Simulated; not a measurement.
Calculated electric field gradients for Li₆TeO₆

The cell is a structure deposited in the COD, ions relaxed with PBE at fixed cell.

```cif
data_Li6TeO6
_symmetry_space_group_name_H-M 'R-3:H'
_symmetry_Int_Tables_number 148
_cell_length_a 7.9199
_cell_length_b 7.9199
_cell_length_c 6.9644
_cell_angle_alpha 90.000
_cell_angle_beta 90.000
_cell_angle_gamma 120.000
loop_
_atom_site_label
_atom_site_type_symbol
_atom_site_symmetry_multiplicity
_atom_site_Wyckoff_symbol
_atom_site_fract_x
_atom_site_fract_y
_atom_site_fract_z
Li Li 18 f 0.2667 0.2361 0.3252
Te Te 3 a 0.0000 0.0000 0.0000
O O 18 f 0.4411 0.1703 0.4947
```

One atom of each set is listed; the run and its k-mesh use a cell of 13 atoms with edges of 5.13, 5.13, 5.13 Å.

All values are calculated (DFT, PBE, plane waves and PAW, scalar-relativistic, 420 eV cutoff, Γ-centred 5×5×5 k-points, Fermi–Dirac smearing 0.02 eV), not measured.

Conventions: |V_zz| ≥ |V_yy| ≥ |V_xx|, η = (V_xx − V_yy)/V_zz, C_Q = eQV_zz/h.

⁶Li: I = 1, Q = -0.8080 mb; ¹⁷O: I = 5/2, Q = -25.58 mb. Q values from Pyykkö, Mol. Phys. 116, 1328 (2018).

```json
{"site": "Li", "atoms": "6", "first shell": "5 O at 1.95–2.37 Å; also 2 Li at 2.60 Å", "V_zz (10²¹ V/m²)": "-0.17", "η": "0.25", "C_Q (MHz)": "0.003"}
{"site": "Te", "atoms": "1", "first shell": "6 O at 1.95 Å", "V_zz (10²¹ V/m²)": "0.73", "η": "0.00", "C_Q (MHz)": "–"}
{"site": "O", "atoms": "6", "first shell": "5 Li at 1.95–2.37 Å, 1 Te at 1.95 Å", "V_zz (10²¹ V/m²)": "10.68", "η": "0.09", "C_Q (MHz)": "-6.61"}
```

An axis of threefold or higher order runs through Te, so V_zz lies along it and η is zero. At O V_zz points along its one bond to Te (within 1°).

Te has no stable isotope with a ground-state quadrupole moment in the table, so no C_Q is given.

Without spin–orbit coupling the gradients at and beside Te can be off by some per cent, at some sites by more. With these PAW files V_zz is typically within 2 to 3 % of all-electron values, but misses above 10 % occur on Li.

Cost: the run behind this (13 atoms in its input) took 44 s (wall time) on one thread of Intel Xeon Platinum 8488C (Sapphire Rapids). The command was `dft run input.yaml --threads 1 --pin off --max-ram 2560MiB --backend cpu --events-out ev --progress --plain --runs-dir out`. The host was shared, so the time is rough. The program was a development build.
